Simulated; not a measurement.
**Infrared modes and screening in Ba₃Zr₂O₇ (I4/mmm)**

Perturbation theory with PBEsol on the PBEsol cell, ground state and force constants on a 6×6×6 mesh. Calculated for a static, non-magnetic cell.

Space group I4/mmm (No. 139), tetragonal; a = 4.179 Å, c = 21.649 Å in the conventional setting, 15.76 Å³ an atom. Ba is surrounded by 12 O at 2.95–2.96 Å; Ba is surrounded by 9 O at 2.60–2.96 Å; Zr is surrounded by 6 O at 2.08–2.11 Å; O is surrounded by 2 Zr at 2.09 Å and 4 Ba at 2.85–2.95 Å; O is surrounded by 2 Zr at 2.11 Å and 4 Ba at 2.96 Å; O is surrounded by 1 Zr at 2.08 Å and 5 Ba at 2.60–2.96 Å.

```cif
data_structure
_symmetry_space_group_name_H-M 'P 1'
_symmetry_Int_Tables_number 1
_cell_length_a 11.2209
_cell_length_b 11.2209
_cell_length_c 11.2209
_cell_angle_alpha 158.534
_cell_angle_beta 158.534
_cell_angle_gamma 30.540
_cell_volume 189.08
loop_
_atom_site_label
_atom_site_type_symbol
_atom_site_fract_x
_atom_site_fract_y
_atom_site_fract_z
_atom_site_occupancy
Ba1 Ba 0.00000 0.00000 0.00000 1
Ba2 Ba 0.81414 0.81414 0.00000 1
Ba3 Ba 0.18586 0.18586 0.00000 1
Zr1 Zr 0.59763 0.59763 0.00000 1
Zr2 Zr 0.40237 0.40237 0.00000 1
O1 O 0.09637 0.59637 0.50000 1
O2 O 0.50000 0.50000 0.00000 1
O3 O 0.69388 0.69388 0.00000 1
O4 O 0.40363 0.90363 0.50000 1
O5 O 0.59637 0.09637 0.50000 1
O6 O 0.30612 0.30612 0.00000 1
O7 O 0.90363 0.40363 0.50000 1
```

Optical modes without the longitudinal term:

| ω (cm⁻¹) | degeneracy | IR intensity, summed over the level ((D/Å)²/amu) |
| --- | --- | --- |
| 63 | 2 | 0.00 |
| 70 | 2 | 0.78 |
| 92 | 2 | 58.91 |
| 114 | 2 | 0.00 |
| 124 | 1 | 4.93 |
| 135 | 1 | 0.00 |
| 140 | 1 | 12.34 |
| 161 | 2 | 2.75 |
| 190 | 1 | 0.00 |
| 191 | 2 | 0.00 |
| 198 | 2 | 83.51 |
| 201 | 2 | 0.00 |
| 217 | 1 | 0.00 |
| 228 | 2 | 4.80 |
| 234 | 1 | 0.00 |
| 277 | 1 | 60.91 |
| 395 | 1 | 0.00 |
| 447 | 1 | 34.56 |
| 504 | 2 | 0.00 |
| 509 | 2 | 82.34 |
| 551 | 1 | 0.00 |
| 660 | 1 | 2.13 |

The zone-centre optical frequencies run from 63 to 660 cm⁻¹, none imaginary (the rest of the zone wasn't tested). With the long-range field the highest mode reaches 678 cm⁻¹. Of the real levels 11 are infrared active, the strongest at 198 cm⁻¹.

ε∞: 4.67 along x and y, 4.74 along z. With the ions relaxed, ε⁰ is 59.5 along x and y, 26.5 along z. Born charges, averaged over directions: Ba +2.71 to +2.74, Zr +5.83, O -2.89 to -2.70 e. The program notes that the ground state's band table doesn't vouch for all the bands that the response reads.

Wall-clock times: PBE band structure (12 atoms), 18 s; PBE relaxation (12 atoms), 38 s; PBEsol relaxation (12 atoms), 83 s; PBEsol phonon run, 5.8 min. They ran on one NVIDIA H100 GPU, with 2 threads of AMD EPYC 7R13 (Zen 3). This isn't a like-for-like benchmark. The hosts were shared, and the program was a development build.
